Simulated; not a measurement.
I need a convergence test of the plane-wave cutoff of MoSe2, space group R3m. Use the program, Python API. Use (first run): r2SCAN, PAW, cutoff 250 eV, 12×12×12 k-points, Fermi-Dirac smearing of 0.15 eV. The script varies cutoff (eV): 250, 325, 400, 475, 550, 625.

```
CELL_PARAMETERS angstrom
1.64600 0.95032 6.46400
-1.64600 0.95032 6.46400
0.00000 -1.90064 6.46400
ATOMIC_POSITIONS crystal
Mo 0.33330 0.33330 0.33330
Se 0.74963 0.74963 0.74963
Se 0.58330 0.58330 0.58330
```

The script, `ecut_mose2.py`:
```python
import argparse

import dft as az
from tabulate import tabulate

parser = argparse.ArgumentParser(description='Convergence of MoSe2 with the plane-wave cutoff.')
parser.add_argument('--occupations', required=True, help='how the bands are filled')
parser.add_argument('--smearing-width', type=float, required=True, help='smearing width (eV)')
parser.add_argument('--xc', required=True, help='exchange-correlation functional')
args = parser.parse_args()


def main() -> None:
    lattice = az.Lattice.of(
        (1.646, 0.950319, 6.464),
        (-1.646, 0.950319, 6.464),
        (0.0, -1.900637, 6.464),
    )
    sites = [
        ('Mo', (0.3333, 0.3333, 0.3333)),
        ('Se', (0.749633, 0.749633, 0.749633)),
        ('Se', (0.5833, 0.5833, 0.5833)),
    ]
    cell = az.Crystal(lattice=lattice)
    for symbol, position in sites:
        cell = cell.atom(symbol, position)

    calculation = cell.calculation()
    calculation = calculation.occupations(args.occupations, width=args.smearing_width).functional(args.xc)
    calculation = calculation.kpoints(12)

    rows = []
    for value in [250, 325, 400, 475, 550, 625]:
        data = calculation.basis(value).run().report
        rows.append((value, data['free_energy_ev'] / len(data['lattice']['sites']), data['n_iterations'], data['n_pw']))

    print(tabulate(rows, headers=['cutoff (eV)', 'F/atom (eV)', 'iterations', 'plane waves'], floatfmt='.4f', tablefmt='simple'))

    for row in rows[:-1]:
        shift = 1000 * (row[1] - rows[-1][1])
        print(f'{row[0]}: {shift:+.2f} meV/atom' + ('  (within 2 meV)' if abs(shift) < 2 else ''))


if __name__ == '__main__':
    main()
```

```console
$ python ecut_mose2.py --occupations Fermi-Dirac --smearing-width 0.15 --xc r2scan
DeckWarning: basis.ecutwfc = 250 eV is below the records' recommended 500 eV, and the density's cutoff is lower with it unless basis.ecutrho_ratio is high enough to keep the records' density cutoff: compare with a run at a higher cutoff
DeckWarning: basis.ecutwfc = 325 eV is below the records' recommended 500 eV, and the density's cutoff is lower with it unless basis.ecutrho_ratio is high enough to keep the records' density cutoff: compare with a run at a higher cutoff
DeckWarning: basis.ecutwfc = 400 eV is below the records' recommended 500 eV, and the density's cutoff is lower with it unless basis.ecutrho_ratio is high enough to keep the records' density cutoff: compare with a run at a higher cutoff
DeckWarning: basis.ecutwfc = 475 eV is below the records' recommended 500 eV, and the density's cutoff is lower with it unless basis.ecutrho_ratio is high enough to keep the records' density cutoff: compare with a run at a higher cutoff
  cutoff (eV)    F/atom (eV)    iterations    plane waves
-------------  -------------  ------------  -------------
          250     -5308.1791             7            551
          325     -5308.6626             8            811
          400     -5308.6760             7           1119
          475     -5308.6772             7           1415
          550     -5308.6779             7           1777
          625     -5308.6783             7           2199
250: +499.18 meV/atom
325: +15.65 meV/atom
400: +2.24 meV/atom
475: +1.09 meV/atom  (within 2 meV)
550: +0.38 meV/atom  (within 2 meV)
```
(Warnings from the package without file and line.)

From 475 eV on it stays within 2 meV an atom of the value at 625 eV; the first row (250 eV) is off by 499.2 meV and the last but one by 0.38 meV. The energy falls steadily, as expected when plane waves are added. The last run costs about 3.1 times the first.

Reading the output:
- The starting cell is as deposited in a crystallographic database; the results hold for this polymorph, which needn't be the stable one.
- Shifts are counted from the last row, which is itself no proven limit.
- Finished in 3.7 min on 1 thread of Arm Neoverse V2, on a shared host, peak memory 0.83 GiB.
